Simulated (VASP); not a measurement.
# ScBi under changes of volume

One of the cells (27.875 Å³/atom); the others are scaled copies at fixed shape and fractional positions:

```
CELL_PARAMETERS angstrom
0.00000 3.03205 3.03205
3.03205 0.00000 3.03205
3.03205 3.03205 0.00000
ATOMIC_POSITIONS crystal
Bi 0.00000 0.00000 0.00000
Sc 0.50000 0.50000 0.50000
```

The cell comes from a database or a generator and needn't be the stable form of this composition.

| Item | Value |
| --- | --- |
| Program | VASP 6.6.1 |
| Functional | PBE |
| Potentials or basis | VASP PAW PBE potentials, release 64 (Bi_d, Sc_sv) |
| Cutoff | 520 eV |
| k mesh | 8 × 8 × 8 |
| Occupations | fermi-dirac, width 0.05 eV |
| Spin | no spin polarisation |

```csv
volume (Å³/atom),energy over the lowest point (meV/atom),pressure (GPa)
25.688,?,?
26.235,10.06,2.9
26.781,2.37,1.5
27.875,0.00,-0.9
28.421,4.51,-1.9
28.968,12.32,-2.8
```

Question: What does the run at 25.688 Å³/atom give?

Answer: Energy over the lowest point 22.76 meV/atom; pressure 4.4 GPa.

Worked out: A Birch-Murnaghan fit of order 3 (a polynomial in V^(-2/3)) to the other rows has its minimum at 27.48 Å³/atom with B0 = V·E''(V) = 58 GPa and B' = 4.1. It gives 22.75 meV/atom at 25.688 Å³/atom, against the run's 22.76, and -dE/dV = 4.5 GPa, against 4.4.

Energies are extrapolated to zero smearing.

Run times: 6 timed runs behind this (PBE equation of state; inputs of 2 atoms) took 24 to 28 s of wall time each (median 25 s), on one MPI rank of Intel Xeon Platinum 8488C (Sapphire Rapids). Launch command: `mpirun -np 1 vasp_std > vasp.out`. The hosts were shared with other jobs, which can slow a run.
